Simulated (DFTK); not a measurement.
**B2W under changes of volume**

One of the cells (8.030 Å³/atom); the others are scaled copies at fixed shape and fractional positions:

```
W B
1.0
     3.02000    0.00000    0.00000
    -1.51000    2.61540    0.00000
     0.00000    0.00000    3.05000
W B
1 2
Cartesian
  0.0000 0.0000 0.0000
  1.5100 0.8718 1.5250
  0.0000 1.7436 1.5250
```

| Item | Value |
| --- | --- |
| Program | DFTK 0.8.2 |
| Functional | PBE |
| Potentials or basis | dojo.nc.sr.pbe.v0_4_1.standard.upf (PBE) |
| Cutoff | 1034 eV |
| k mesh | 10 × 10 × 9 |
| Occupations | fermi-dirac, width 0.05 eV |
| Spin | no spin polarisation |

```csv
volume (Å³/atom),energy over the lowest point (meV/atom),pressure (GPa)
7.548,?,?
7.709,170.19,58.6
7.870,116.97,47.6
8.030,74.25,37.6
8.191,41.07,28.5
8.351,16.58,20.3
8.512,0.00,12.7
```

**Question.** What does the run at 7.548 Å³/atom give?

**Answer.** Energy over the lowest point 234.94 meV/atom; pressure 70.6 GPa.

Worked out: A Birch-Murnaghan fit of order 3 (a polynomial in V^(-2/3)) to the other rows has no minimum within the range. It gives 234.95 meV/atom at 7.548 Å³/atom, against the run's 234.94, and -dE/dV = 70.5 GPa, against 70.6.

Energies are extrapolated to zero smearing.

Caveats: the minimum lies near or beyond the end of the volumes run.

Cost: 7 timed runs behind this (PBE single point; inputs of 3 atoms) took 74 to 83 s of wall time each (median 76 s), on one thread of Intel Xeon Platinum 8259CL (Skylake/Cascade Lake). Launch command: `julia --threads=1 run.jl`. The hosts were shared, so the times are rough.
